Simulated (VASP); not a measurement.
Write the native input for VASP 6.6.1 that does the following.

```yaml
Task: single point
Functional: PBEsol
Potentials_or_basis: VASP PAW PBE potentials, release 64 (Pt, Se, Te)
Cutoff: 520 eV
k_mesh: 6 × 6 × 4
Occupations: gaussian, width 0.05 eV
Spin: collinear spin, ferromagnetic start
Starting_moments: "[0.5, 0.0, 0.0] μB"
Fixed_moment: 0 μB
Hubbard_terms: Pt d U = 6 eV
Further_INCAR_settings: ALGO = Fast; EDIFF = 1e-06
```

The structure of TePtSe lies in POSCAR:

```
TePtSe
1.0
    3.9076679000      0.0000000000      0.0000000000
   -1.9538339500      3.3841396700      0.0000000000
    0.0000000000      0.0000000000      5.3424151500
Pt Se Te
1 1 1
Direct
    0.3333333333      0.6666666667      0.9924856600
    0.6666666667      0.3333333333      0.7548986700
    0.0000000000      0.0000000000      0.2526146700
```

The cell comes from a database or a generator and needn't be the stable form of this composition.

One way to write it, as run:

INCAR

```
ALGO = Fast ; EDIFF = 1E-6
ENCUT = 520 ; GGA = PS
ISIF = 2 ; ISMEAR = 0
ISPIN = 2 ; LASPH = T
LCHARG = T ; LDAU = T
LDAUJ = 0 0 0 ; LDAUL = 2 -1 -1
LDAUPRINT = 1 ; LDAUTYPE = 2
LDAUU = 6 0 0 ; LELF = T
LMAXMIX = 4 ; LORBIT = 11
LREAL = F ; LVHAR = T
LWAVE = F ; MAGMOM = 0.5 0 0
NELM = 100 ; NUPDOWN = 0
PREC = Accurate ; SIGMA = 0.05
```

KPOINTS

```
k-points
0
Gamma
  6 6 4
```

Potentials or basis: VASP PAW PBE potentials, release 64 (Pt, Se, Te).

Run with:

```bash
$ cat potpaw_PBE.64/Pt/POTCAR potpaw_PBE.64/Se/POTCAR potpaw_PBE.64/Te/POTCAR > POTCAR
$ mpirun -np 1 vasp_std > vasp.out
```

Results of the run:

```yaml
Pressure: -5.6 GPa
Largest_force: 0.294 eV/Å
Net_moment: 0.00 μB per cell
Valence_electrons_inside_the_program's_atomic_spheres: Pt 9.79; Se 3.71; Te 3.29
```

Caveat: the PAW data sets were made with another functional, which shifts forces and pressure a little; the total moment is fixed, so each spin has its own Fermi level.

Run time: 35 s on 1 thread of AMD EPYC 9R45 96-Core Processor (Zen 5) (shared host), peak memory 0.21 GiB.
